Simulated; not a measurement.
ZrO2:

```
Zr O
1.0
     5.26000    0.00000    0.00000
     0.00000    5.06800    0.00000
     0.00000    0.00000    5.07700
Zr O
4 8
Direct
  0.53000 0.73300 0.25000
  0.47000 0.26700 0.75000
  0.03000 0.26700 0.25000
  0.97000 0.73300 0.75000
  0.72900 0.46300 0.50000
  0.27100 0.53700 0.00000
  0.22900 0.53700 0.50000
  0.77100 0.46300 0.00000
  0.86100 0.93200 0.39400
  0.13900 0.06800 0.89400
  0.36100 0.06800 0.39400
  0.63900 0.93200 0.89400
```

Measurements of this composition are mostly on another form, of space group No. 14.

Base run:

```yaml
Program: an electronic-structure code
Functional: r2SCAN
Potentials_or_basis: built-in PAW
Cutoff: "500 eV (not typed: the program's choice for these potentials)"
k_mesh: 4 × 4 × 4
Occupations: fermi-dirac, width 0.05 eV
Spin: no spin polarisation
```

Its results: band gap on the k mesh 4.40 eV, indirect (least direct gap 4.52 eV); pressure 2.5 GPa; largest force 0.230 eV/Å.

Question: The run is repeated on the same cell with these changes: functional from r2SCAN to BLYP; cutoff from 500 eV (not typed: the program's choice for these potentials) to 420 eV (not typed: the program's choice for these potentials). What comes out?

Answer: Band gap on the k mesh 3.92 eV, indirect (least direct gap 4.05 eV); pressure 12.9 GPa; largest force 0.263 eV/Å.

r2SCAN gives the wider gap, since meta-GGAs in the generalised Kohn-Sham scheme recover part of the derivative discontinuity.

Caveats: the PAW data sets come from PBE, with cores solved anew for the run's functional, which leaves a small shift of forces and pressure.

Wall time of the runs with 12 atoms in the input: BLYP band structure, 28 s; r2SCAN band structure, 47 s. They ran on 4 threads of Arm Neoverse V2. Launch command: `dft run input.yaml --threads 4 --pin off --max-ram 11264MiB --backend cpu --events-out ev --progress --plain --runs-dir out`. Each time covers all that its run computed. The hosts were shared with other jobs. The program was a development build.
